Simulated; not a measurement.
Wanted: the native input for a run.

| Property | Result |
| --- | --- |
| Task | band structure |
| Functional | PBEsol |
| Potentials or basis | all-electron LAPW, scalar-relativistic |
| Cutoff | 220 eV (chosen from the basis error) |
| Basis error allowed | 0.002 eV/atom |
| k mesh | 5 × 5 × 3 |
| Occupations | fermi-dirac, width 0.05 eV |
| Spin | no spin polarisation |

InP:

```
In P
1.0
     4.16811    0.00000    0.00000
    -2.08406    3.60969    0.00000
     0.00000    0.00000    6.83999
In P
2 2
Direct
  0.33333 0.66667 0.00020
  0.66667 0.33333 0.50020
  0.33333 0.66667 0.37480
  0.66667 0.33333 0.87480
```

Measurements of this composition are mostly on another form, of space group No. 216.

These files were run (other wordings do the same):

input.yaml

```yaml
crystal:
  lattice:
    - [4.1681106533, 0.0, 0.0]
    - [-2.0840553266, 3.6096897115, 0.0]
    - [0.0, 0.0, 6.83999007]
  atoms:
    - { symbol: In, position: [0.3333333333, 0.6666666667, 0.00019625] }
    - { symbol: In, position: [0.6666666667, 0.3333333333, 0.50019625] }
    - { symbol: P, position: [0.3333333333, 0.6666666667, 0.37480475] }
    - { symbol: P, position: [0.6666666667, 0.3333333333, 0.87480475] }
kpoints:
  mp_grid: { grid: [5, 5, 3] }
  band_path:
    path:
      - [0.0, 0.0, 0.0]
      - [0.5, 0.0, 0.0]
      - [0.3333333333, 0.3333333333, 0.0]
      - [0.0, 0.0, 0.0]
      - [0.0, 0.0, 0.5]
      - [0.5, 0.0, 0.5]
      - [0.3333333333, 0.3333333333, 0.5]
      - [0.0, 0.0, 0.5]
    npoints: 8
scf:
  occupations: { method: fermi_dirac, width: 0.05 }
hamiltonian:
  xc: pbesol
  pseudopotentials: { kind: all_electron, lapw: { basis_error: 0.002 } }
output:
  forces: true
  stress: true
  eigenvalues: true
```

Potentials or basis: all-electron LAPW, scalar-relativistic.

The run is started by

```sh
$ dft run input.yaml --threads 2 --pin off --max-ram 8192MiB --backend cpu --events-out ev --progress --plain --runs-dir out
```

Results of the run:

```
Pressure                : -0.9 GPa
Largest force           : 0.003 eV/Å
Band gap on the k mesh  : 0.55 eV, direct
Band gap along the path : 0.55 eV, direct
```

Caveat: spin-orbit coupling is left out, which moves the levels of the heavy elements.

Run time: 7.8 s on 2 threads of Intel(R) Xeon(R) 6975P-C (Granite Rapids) (shared host), peak memory 0.37 GiB.
